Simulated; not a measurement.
Runs of the program on YC2. It takes space group I4/mmm (No. 139, tetragonal). Conventional cell: a = 3.677 Å, b = 3.677 Å, c = 6.188 Å, α = 90.00°, β = 90.00°, γ = 90.00°. Around Y (site symmetry 4/mmm) lie 10 C at 2.44 to 2.68 Å. C (site symmetry 4mm) is surrounded by 1 C at 1.30 Å.

```tsv
level	spin	U	hubbard projectors	double counting	gap on the mesh (eV)	pressure (GPa)	largest force (eV/Å)
r2SCAN+U	off	Y d U = 4 eV	ortho-atomic (the default)	fll (the default)	none	3.9	(a)
r2SCAN+U	off	Y d U = 8 eV	ortho-atomic (the default)	fll (the default)	none	9.1	0.02
r2SCAN+U	off	Y d U = 5 eV	ortho-atomic (the default)	fll (the default)	none	5.1	0.12
r2SCAN	off	-	-	-	none	-0.6	0.35
r2SCAN+U	off	Y d U = 2 eV	ortho-atomic (the default)	fll (the default)	none	(b)	0.20
r2SCAN+U	off	Y d U = 1 eV	ortho-atomic (the default)	fll (the default)	none	0.5	0.28
r2SCAN	SOC, no magnetisation	-	-	-	none	-0.6	0.35
r2SCAN+U	off	Y d U = 6 eV	ortho-atomic (the default)	fll (the default)	none	6.4	0.09
```

Alike in all rows: task band structure; potentials or basis built-in PAW; cell as given; k mesh 10 × 10 × 10; cutoff (eV) 500; smearing fermi-dirac 0.05 eV.

Q: Estimate the missing entries.

A: (a) 0.14; (b) 1.6.

Caveats: the PAW data sets come from PBE, with cores solved anew for the run's functional, which leaves a small shift of forces and pressure; U without spin polarisation on a metal has little footing (some runs); the U is typed as a test and isn't derived for this compound (some runs).

A k mesh can miss the band edges, and rows without SOC leave out spin-orbit coupling on Y.

A gap of «none» marks a metal or a gap under the smearing width.

Wall time of the runs with 3 atoms in the input: r2SCAN band structure, 7.1 s; r2SCAN+U band structure (6 runs), 7.1 to 8.7 s each; r2SCAN band structure with spin-orbit coupling, 38 s. They ran on 2 threads of Arm Neoverse V2. Launch command: `dft run input.yaml --threads 2 --pin off --max-ram 5632MiB --backend cpu --events-out ev --progress --plain --runs-dir out`. The times give a sense of scale, and aren't a controlled comparison. The hosts were shared, and the program was a development build.
